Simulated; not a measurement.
The cell is COD entry 1521904, as deposited and not checked against the literature; nothing was relaxed.

Input and log of a run on RbMnAs: DFT, PBE, all-electron LAPW, scalar-relativistic.

```yaml
crystal:
  lattice:
    - [4.4, 0.0, 0.0]
    - [0.0, 4.4, 0.0]
    - [0.0, 0.0, 8.064]
  atoms:
    - { symbol: Rb, position: [0.0, 0.5, 0.6434] }
    - { symbol: Rb, position: [0.5, 0.0, 0.3566] }
    - { symbol: Mn, position: [0.0, 0.0, 0.0], spin: 4.0 }
    - { symbol: Mn, position: [0.5, 0.5, 0.0], spin: 4.0 }
    - { symbol: As, position: [0.0, 0.5, 0.1884] }
    - { symbol: As, position: [0.5, 0.0, 0.8116] }
magnetization:
  spin_polarized: true
kpoints:
  mp_grid: { grid: [7, 7, 4] }
  band_path:
    path:
      - [0.0, 0.0, 0.0]
      - [0.0, 0.5, 0.0]
      - [0.5, 0.5, 0.0]
      - [0.0, 0.0, 0.0]
      - [0.0, 0.0, 0.5]
      - [0.0, 0.5, 0.5]
      - [0.5, 0.5, 0.5]
      - [0.0, 0.0, 0.5]
      - [0.0, 0.5, 0.0]
    npoints: 8
scf:
  occupations: { method: fermi_dirac, width: 0.03 }
hamiltonian:
  xc: pbe
  pseudopotentials: { kind: all_electron, lapw: { basis_error: 0.001 } }
output:
  forces: true
  stress: true
  eigenvalues: true
  fatbands: true
  populations: true
  dos: { projected: true, de: 0.2, e_range: [-14, 8] }
```

The log:

```
Rb: projections on atomic orbitals take those of the free atom 1s2 2s2 2p6 3s2 3p6 3d10 4s2 4p6 5s1, of charge +0.00 (hamiltonian.pseudopotentials.projection_atoms)
Mn: projections on atomic orbitals take those of the free atom 1s2 2s2 2p6 3s2 3p6 3d5 4s2, of charge +0.00 (hamiltonian.pseudopotentials.projection_atoms)
As: projections on atomic orbitals take those of the free atom 1s2 2s2 2p6 3s2 3p6 3d10 4s2 4p3, of charge +0.00 (hamiltonian.pseudopotentials.projection_atoms)
LAPW: plane waves up to 8.106 Å⁻¹, error target 1.0e-3 eV per atom; small_component_spin mean_spin; Mn in spheres of 1.349 Å, 15 of its electrons in bands, Dirac shells []; As in spheres of 1.325 Å, 23 of its electrons in bands, Dirac shells []; Rb in spheres of 1.349 Å, 27 of its electrons in bands, Dirac shells []
Engine: dft
Pseudopotentials: kind: all_electron
Pseudopotential: Rb, LAPW, valence charge 27, Koelling and Harmon's equation, gaussian nucleus
Pseudopotential: Mn, LAPW, valence charge 15, Koelling and Harmon's equation, gaussian nucleus
Pseudopotential: As, LAPW, valence charge 23, Koelling and Harmon's equation, gaussian nucleus
Functional definition: PBE
  parameter kappa = 0.804
  parameter beta = 0.06672455060314922
  exchange = pbe_x(kappa = kappa, mu = beta*pi^2/3)
  correlation = pbe_c(beta = beta)
Crystal: 6 atoms, lattice volume = 156.119 Å³
Basis set: ecut = 250.3471950281177 eV, 1409 PW (Γ), exchange–correlation at level 2
Bands: 83, of which v1, the nominal top of the filled ones, is band 65 counted from 1 (64 counted from 0)
Symmetry: 16 space group operations
Space group: P4/nmm (ITA 129), of the structure as read, at distance tolerance 5.4e-5 Å
Magnetic group: BNS 129.411 (UNI 1071), of the structure as read, at distance tolerance 5.4e-5 Å
k-points: 30 of 196
Non-local potential: Rb, projectors of the file, none
Non-local potential: Mn, projectors of the file, none
Non-local potential: As, projectors of the file, none
Initial density: superposition of atomic densities (chi_scale 0.1, normalization cell, long waves kept (reshape's long-wave potential 0.50 eV rms))
Starting moments: Σ|m| = 8 μB on 2 of 6 sites
Initial wavefunctions: plane waves of lowest kinetic energy (no species holds an atomic orbital)
Functional: x = pbe(κ = 0.804, μ = 0.2195149727645171), c = pbe(β = 0.06672455060314922)
iter 1 solved again at ethr=2.36e-3 eV; its pass at ethr=1.00e-1 eV (dr2=3.07e0 eV) is discarded
SCF iter   1: F=—  HF=-348351.193707 eV  |F-HF|=—  |Δ(HF+E_count)|=         —  Δρ=1.26e-2 (↑1.23e-2 ↓1.26e-2)  dr2=3.08e0  dr2_m=7.31e-2  M=9.040 μB ∫|m|=9.052 μB  β_m=0.30  ethr=2.36e-3  ⟨swp⟩=2.0  Hψ=30607  notcnv=0
Mixer restart at iter 1: flushing history
preconditioner: auto → Kerker (q_TF=auto, 2.646 Å⁻¹)  [metal: Δε(μ)=0.005 eV  Ē_g=10.305 eV  σ=0.030 eV  W_gap=0.04  n_scr=46 (ndim 8)  ℏωp=18.3 eV  f_vac=0.106  D(μ)=6.51/eV (n_scr^D=54)]
spin=Collinear: Kerker preconditioning applied to the charge; magnetization (m = ρ↑ − ρ↓) channel mixes plain (no charge-response kernel on spin).
SCF iter   2: F=—  HF=-348350.975181 eV  |F-HF|=—  |Δ(HF+E_count)|=   2.19e-1  Δρ=1.11e-2 (↑1.00e-2 ↓1.11e-2)  dr2=2.39e0  dr2_m=4.22e-2  M=9.140 μB ∫|m|=9.159 μB  β_m=0.57  ethr=2.36e-3  ⟨swp⟩=2.0  Hψ=15180  notcnv=0  defer=1
SCF iter   3: F=—  HF=-348350.702754 eV  |F-HF|=—  |Δ(HF+E_count)|=   2.72e-1  Δρ=7.54e-3 (↑4.17e-3 ↓7.54e-3)  dr2=1.76e0  dr2_m=8.02e-3  M=8.674 μB ∫|m|=8.821 μB  β_m=0.45  ethr=1.84e-3  ⟨swp⟩=2.0  Hψ=13783  notcnv=0
SCF iter   4: F=—  HF=-348350.563185 eV  |F-HF|=—  |Δ(HF+E_count)|=   1.40e-1  Δρ=5.23e-3 (↑3.58e-3 ↓5.23e-3)  dr2=1.03e0  dr2_m=2.71e-3  M=8.856 μB ∫|m|=8.988 μB  β_m=0.56  ethr=1.36e-3  ⟨swp⟩=2.0  Hψ=13842  notcnv=0
SCF iter   5: F=—  HF=-348350.361693 eV  |F-HF|=—  |Δ(HF+E_count)|=   2.01e-1  Δρ=2.22e-3 (↑2.22e-3 ↓1.87e-3)  dr2=1.43e-1  dr2_m=2.04e-3  M=8.890 μB ∫|m|=9.070 μB  β_m=0.66  ethr=7.89e-4  ⟨swp⟩=3.0  Hψ=15147  notcnv=0
SCF iter   6: F=—  HF=-348350.337314 eV  |F-HF|=—  |Δ(HF+E_count)|=         —  Δρ=1.62e-3 (↑1.40e-3 ↓1.62e-3)  dr2=3.20e-2  dr2_m=1.33e-3  M=8.929 μB ∫|m|=9.118 μB  β_m=0.83  ethr=1.10e-4  ⟨swp⟩=2.4  Hψ=15201  notcnv=0
the basis was enlarged: its passes take 2.5 MiB over the memory plan, 2 of 2 planned eigensolver slots
SCF iter   7: F=—  HF=-348350.350787 eV  |F-HF|=—  |Δ(HF+E_count)|=   1.35e-2  Δρ=6.15e-4 (↑5.52e-4 ↓6.15e-4)  dr2=7.74e-3  dr2_m=6.36e-5  M=9.022 μB ∫|m|=9.182 μB  β_m=0.74  ethr=2.46e-5  ⟨swp⟩=2.5  Hψ=15276  notcnv=0
SCF iter   8: F=—  HF=-348350.347756 eV  |F-HF|=—  |Δ(HF+E_count)|=   3.03e-3  Δρ=3.77e-4 (↑3.35e-4 ↓3.77e-4)  dr2=2.46e-3  dr2_m=1.11e-5  M=9.059 μB ∫|m|=9.209 μB  β_m=0.84  ethr=5.95e-6  ⟨swp⟩=2.5  Hψ=14192  notcnv=0
SCF iter   9: F=—  HF=-348350.347976 eV  |F-HF|=—  |Δ(HF+E_count)|=   2.21e-4  Δρ=1.80e-4 (↑1.79e-4 ↓1.80e-4)  dr2=5.81e-4  dr2_m=1.69e-6  M=9.087 μB ∫|m|=9.228 μB  β_m=0.76  ethr=1.89e-6  ⟨swp⟩=2.8  Hψ=14334  notcnv=0
SCF iter  10: F=—  HF=-348350.347845 eV  |F-HF|=—  |Δ(HF+E_count)|=   1.32e-4  Δρ=1.24e-4 (↑1.24e-4 ↓9.39e-5)  dr2=1.54e-4  dr2_m=5.02e-6  M=9.082 μB ∫|m|=9.224 μB  β_m=0.85  ethr=4.47e-7  ⟨swp⟩=2.9  Hψ=14301  notcnv=0
SCF iter  11: F=—  HF=-348350.347876 eV  |F-HF|=—  |Δ(HF+E_count)|=   3.16e-5  Δρ=5.03e-5 (↑5.03e-5 ↓4.16e-5)  dr2=3.14e-5  dr2_m=5.87e-7  M=9.076 μB ∫|m|=9.219 μB  β_m=0.92  ethr=1.18e-7  ⟨swp⟩=3.0  Hψ=14432  notcnv=0
SCF iter  12: F=—  HF=-348350.347884 eV  |F-HF|=—  |Δ(HF+E_count)|=   7.74e-6  Δρ=2.58e-5 (↑2.56e-5 ↓2.58e-5)  dr2=1.83e-5  dr2_m=4.22e-8  M=9.071 μB ∫|m|=9.215 μB  β_m=0.82  ethr=2.42e-8  ⟨swp⟩=3.0  Hψ=14547  notcnv=0
SCF iter  13: F=—  HF=-348350.347881 eV  |F-HF|=—  |Δ(HF+E_count)|=   2.93e-6  Δρ=1.34e-5 (↑1.34e-5 ↓1.34e-5)  dr2=3.49e-6  dr2_m=1.37e-8  M=9.072 μB ∫|m|=9.216 μB  β_m=0.91  ethr=1.41e-8  ⟨swp⟩=2.3  Hψ=14140  notcnv=0
SCF iter  14: F=—  HF=-348350.347881 eV  |F-HF|=—  |Δ(HF+E_count)|=   4.29e-7  Δρ=7.19e-6 (↑6.48e-6 ↓7.19e-6)  dr2=8.52e-7  dr2_m=3.83e-9  M=9.073 μB ∫|m|=9.217 μB  β_m=0.95  ethr=2.68e-9  ⟨swp⟩=2.9  Hψ=14201  notcnv=0
iter 15 solved again at ethr=6.09e-11 eV; its pass at ethr=6.55e-10 eV (dr2=7.92e-8 eV) is discarded
SCF iter  15: F=—  HF=-348350.347882 eV  |F-HF|=—  |Δ(HF+E_count)|=   6.00e-8  Δρ=3.10e-6 (↑2.32e-6 ↓3.10e-6)  dr2=7.92e-8  dr2_m=3.96e-9  M=9.073 μB ∫|m|=9.217 μB  β_m=0.96  ethr=6.09e-11  ⟨swp⟩=2.0  Hψ=24273  notcnv=0
iter 16 did not close the SCF: its close was put off for a basis of augmented plane waves that was refined there (scf_convergence_deferred on its scf_iter line)
SCF iter  16: F=-348350.347881 eV  HF=-348350.347881 eV  |F-HF|=6.98e-8  |Δ(HF+E_count)|=   6.54e-8  Δρ=1.61e-6 (↑1.35e-6 ↓1.61e-6)  dr2=4.22e-8  dr2_m=2.40e-10  M=9.073 μB ∫|m|=9.217 μB  β_m=0.82  ethr=6.09e-11  ⟨swp⟩=2.3  Hψ=14143  notcnv=0
SCF iter  17: F=—  HF=-348350.348024 eV  |F-HF|=—  |Δ(HF+E_count)|=         —  Δρ=7.38e-6 (↑7.08e-6 ↓7.38e-6)  dr2=5.71e-7  dr2_m=2.23e-10  M=9.073 μB ∫|m|=9.217 μB  β_m=0.82  ethr=3.25e-11  ⟨swp⟩=2.2  Hψ=14133  notcnv=0
the basis was enlarged: its passes take 2.6 MiB over the memory plan, 2 of 2 planned eigensolver slots
SCF iter  18: F=—  HF=-348350.348011 eV  |F-HF|=—  |Δ(HF+E_count)|=   1.24e-5  Δρ=6.89e-6 (↑6.89e-6 ↓6.72e-6)  dr2=4.11e-7  dr2_m=1.16e-9  M=9.073 μB ∫|m|=9.217 μB  β_m=0.75  ethr=3.25e-11  ⟨swp⟩=3.1  Hψ=15684  notcnv=0
SCF iter  19: F=—  HF=-348350.348011 eV  |F-HF|=—  |Δ(HF+E_count)|=   4.78e-7  Δρ=2.47e-6 (↑2.47e-6 ↓2.46e-6)  dr2=4.38e-8  dr2_m=2.48e-10  M=9.073 μB ∫|m|=9.217 μB  β_m=0.84  ethr=3.25e-11  ⟨swp⟩=3.0  Hψ=14869  notcnv=0
SCF iter  20: F=-348350.348011 eV  HF=-348350.348011 eV  |F-HF|=1.96e-8  |Δ(HF+E_count)|=   1.25e-7  Δρ=9.07e-7 (↑9.07e-7 ↓8.04e-7)  dr2=5.62e-9  dr2_m=6.17e-11  M=9.073 μB ∫|m|=9.217 μB  ethr=3.25e-11  ⟨swp⟩=2.0  Hψ=14122  notcnv=0
SCF 1 converged in 20 iterations: F = -348350.348011 eV  dr2 = 5.62e-9
WARN: an SCF from antiferromagnetic starting moments (0.00, 0.00, -4.03, 4.03, 0.00, 0.00 Bohr magnetons, atom by atom) was not made, by what the run has read of turns of its moments that order reads lower: the deck asks for what bars it, or types moments that do (magnetization.spin_polarized, in the input reference, names some of the keys), or the run goes by scf.lower_state_search: light, the default, which as a rule tries one only behind a close that has lost an order of both signs, or on which an open d or half-filled 4f shell of a PAW file has lost a moment that was set nearer to Hund's than to what is left; or, under a Hubbard U, one that names an f shell that the input leaves bare beside given moments, or a larger moment for a shell of low spin that is given one. standard, with a start from the atoms, tries one behind each close (in a relaxation, ahead of its steps or at their end). To set out from that order, type those moments (crystal.atoms[].spin; where shells were raised to Hund's moment, beside crystal.symmetry.detect: false) under scf.lower_state_search: light. The bands of the close that named these starting moments, or of the one ahead of a search that led to it (under cold or Methfessel-Paxton smearing those of the Gaussian ahead of it) read a cost of -722.39 meV for the turn to them, carried on from a small turn (-722.39 by the pairs of d shells alone)
NSCF: frozen V_eff on 65 k-points
SCF converged after 20 iterations
Magnetization: 9.0732 μB (69.5366 up, 60.4634 down)
Absolute magnetization: 9.2170 μB (∫|ρ↑−ρ↓|)
Spin contamination: 0.1358 ħ² per cell (⟨S²⟩ above its minimum at these occupations)
Per-site moments (μB) at R_I (Å): [(0.02708025183010676, 1.3490705804856655), (0.02708025183010676, 1.3490705804856655), (4.140773813302914, 1.3490705804856655), (4.140773813302914, 1.3490705804856655), (0.004415836473413037, 1.324530631760933), (0.004415836473413037, 1.324530631760933)]
Free energy (F): -348350.348011 eV
Harris-Foulkes:  -348350.348011 eV  (|F-HF|=1.96e-8)
Internal energy: -348350.331348 eV  (E = F + TS)
E sigma→0 (E₀):  -348350.339679 eV
Entropy (-TS):   -0.016663 eV (-2.777 meV/atom)
Fermi energy:    9.700043 eV
--- Per-component energies (eV) ---
  E_band       = -8774.116920
  E_kinetic    = 356460.146236
  E_xc         = -12905.821947
  E_electrostatic = -691904.655637  (all electrons and nuclei)
  E_smearing   = -0.016663  (= −TS)
  E_closure    = 0.000000  (closes the sum)
  E_atoms      = -348319.390003  (free atoms, spherical and without spin; not in F)
  Σ components = -348350.348011   (vs F -348350.348011, Δ=0.00e0)
  Basis errors (estimates in eV, not in F): energy 3.8e-4 per atom: plane waves 3.4e-4 (1.9e-4 summed), levels above the bands 4.5e-102, relativity 8.1e-8, radial functions 4.0e-5, core shells 1.3e-9; eigenvalues (radial functions only) 9.2e-6; not estimated: angular momenta, meshes, grids; target (lapw.basis_error) 1.0e-3; muffin-tin radii Mn 1.349 Å, As 1.325 Å, Rb 1.349 Å
--- Forces (eV/Å), atoms counted from 1 ---
  atom   1  Rb     0.00000000     0.00000000    -0.05413735
  atom   2  Rb     0.00000000     0.00000000     0.05413735
  atom   3  Mn     0.00000000     0.00000000     0.00000000
  atom   4  Mn     0.00000000     0.00000000    -0.00000000
  atom   5  As     0.00000000     0.00000000    -0.79287968
  atom   6  As     0.00000000     0.00000000     0.79287968
  max |Σ_I F_I| component: 1.11e-16 eV/Å
--- Stress (GPa, compression-positive) ---
        0.971858       0.000000       0.000000
        0.000000       0.971858       0.000000
        0.000000       0.000000       0.505471
  P = ⅓ Tr σ = 0.8164 GPa (8.164 kbar)
--- Band table (eV; the first three rows and the last of 60) ---
  k-point 0 ↑: bands = ["-283.9971", "-283.9971", "-210.8687", "-210.8687", "-210.8687", "-210.8687", "-210.8687", "-210.8687", "-174.8281", "-174.8281", "-118.1999", "-118.1999", "-118.1999", "-118.1999", "-118.1964", "-118.1964", "-90.0344", "-90.0344", "-90.0340", "-90.0340", "-90.0340", "-90.0340", "-90.0338", "-90.0338", "-90.0335", "-90.0335", "-71.7953", "-71.7906", "-40.7044", "-40.6984", "-40.4754", "-40.4754", "-40.4445", "-40.4445", "-25.2376", "-25.2372", "-25.2346", "-25.2346", "-25.2345", "-25.2345", "-25.2322", "-25.2320", "-25.2290", "-25.2290", "-18.1593", "-18.0760", "-2.5994", "-2.3634", "-2.3634", "-2.3581", "-2.0917", "-2.0917", "-1.2283", "-0.3852", "5.1156", "5.7672", "5.8951", "5.8951", "6.3078", "6.7614", "6.7614", "6.9336", "7.4514", "7.5533", "8.0350", "8.2516", "8.2516", "9.2577", "10.2154", "10.4340", "10.4340", "11.1241", "12.2738", "12.3067", "13.8209", "14.2895", "14.2895", "14.7009", "15.2330", "15.3168", "16.1106", "16.1106", "16.5312"]
  k-point 1 ↑: bands = ["-283.9971", "-283.9971", "-210.8687", "-210.8687", "-210.8687", "-210.8687", "-210.8687", "-210.8687", "-174.8281", "-174.8281", "-118.1999", "-118.1999", "-118.1999", "-118.1999", "-118.1964", "-118.1964", "-90.0344", "-90.0344", "-90.0340", "-90.0340", "-90.0340", "-90.0340", "-90.0338", "-90.0338", "-90.0335", "-90.0335", "-71.7953", "-71.7906", "-40.7044", "-40.6984", "-40.4754", "-40.4754", "-40.4445", "-40.4445", "-25.2376", "-25.2372", "-25.2346", "-25.2346", "-25.2345", "-25.2345", "-25.2322", "-25.2320", "-25.2290", "-25.2290", "-18.1592", "-18.0761", "-2.5858", "-2.4224", "-2.3636", "-2.3636", "-2.0915", "-2.0915", "-1.0829", "-0.4665", "5.1129", "5.6609", "5.9000", "5.9000", "6.3079", "6.7569", "6.7569", "6.9380", "7.4012", "7.5532", "8.0350", "8.2320", "8.2320", "9.1102", "10.4749", "10.4749", "10.9146", "11.1533", "11.9954", "12.4094", "13.9710", "14.3968", "14.3968", "14.4453", "15.3016", "15.5164", "15.6416", "15.6416", "16.6064"]
  k-point 2 ↑: bands = ["-283.9971", "-283.9971", "-210.8687", "-210.8687", "-210.8687", "-210.8687", "-210.8687", "-210.8687", "-174.8281", "-174.8281", "-118.1999", "-118.1999", "-118.1999", "-118.1999", "-118.1964", "-118.1964", "-90.0344", "-90.0344", "-90.0340", "-90.0340", "-90.0340", "-90.0340", "-90.0338", "-90.0338", "-90.0335", "-90.0335", "-71.7953", "-71.7906", "-40.7044", "-40.6984", "-40.4754", "-40.4754", "-40.4445", "-40.4445", "-25.2376", "-25.2372", "-25.2346", "-25.2346", "-25.2345", "-25.2345", "-25.2322", "-25.2320", "-25.2290", "-25.2290", "-18.1591", "-18.0762", "-2.5510", "-2.5017", "-2.3638", "-2.3638", "-2.0913", "-2.0913", "-0.8776", "-0.6142", "5.1260", "5.5411", "5.9050", "5.9050", "6.3079", "6.7523", "6.7523", "6.9424", "7.3513", "7.5532", "8.0350", "8.2132", "8.2132", "9.0664", "10.5150", "10.5150", "11.1953", "11.7777", "12.0331", "12.0877", "13.4304", "14.6772", "14.6772", "15.0644", "15.0644", "15.2868", "15.3345", "15.5423", "15.9353"]
  k-point 29 ↓: bands = ["-283.9940", "-283.9940", "-210.8657", "-210.8657", "-210.8657", "-210.8657", "-210.8642", "-210.8642", "-174.8258", "-174.8258", "-118.2002", "-118.2002", "-118.2002", "-118.2002", "-118.1892", "-118.1892", "-90.0310", "-90.0310", "-90.0302", "-90.0302", "-90.0295", "-90.0295", "-90.0295", "-90.0295", "-90.0287", "-90.0287", "-67.4658", "-67.4655", "-36.3644", "-36.3640", "-36.2816", "-36.2797", "-36.2383", "-36.2365", "-25.2395", "-25.2394", "-25.2373", "-25.2373", "-25.2311", "-25.2311", "-25.2305", "-25.2305", "-25.2219", "-25.2219", "-18.0768", "-18.0727", "-2.6102", "-2.5908", "-2.3508", "-2.2557", "-2.1973", "-2.1483", "-0.4256", "-0.4148", "5.8772", "5.9672", "7.3456", "7.5065", "7.6008", "7.6899", "9.7792", "9.8340", "10.0304", "10.0386", "10.9280", "11.0075", "11.0217", "11.1232", "11.9165", "11.9322", "12.5778", "12.7279", "14.0455", "14.3815", "14.9427", "15.0185", "15.3163", "15.6073", "17.1521", "17.3636", "17.4143", "17.6436", "17.8200"]
--- Löwdin populations: 6 sites ---
  site symbol       q [e]    m [muB]
     0     Rb     36.3225     0.0406
     1     Rb     36.3225     0.0406
     2     Mn     24.1601     4.3067
     3     Mn     24.1601     4.3067
     4     As     34.2520     0.0907
     5     As     34.2520     0.0907
  spilling = 0.002794 (of n_electrons = 190.000000)
```

Runs of this kind can end on a higher state of the open shell or of the magnetic order, so this needn't be the ground state of the method.

The run behind this (6 atoms in its input) took 4.3 min (wall time) on 2 threads (processor not recorded). The program was a development build.
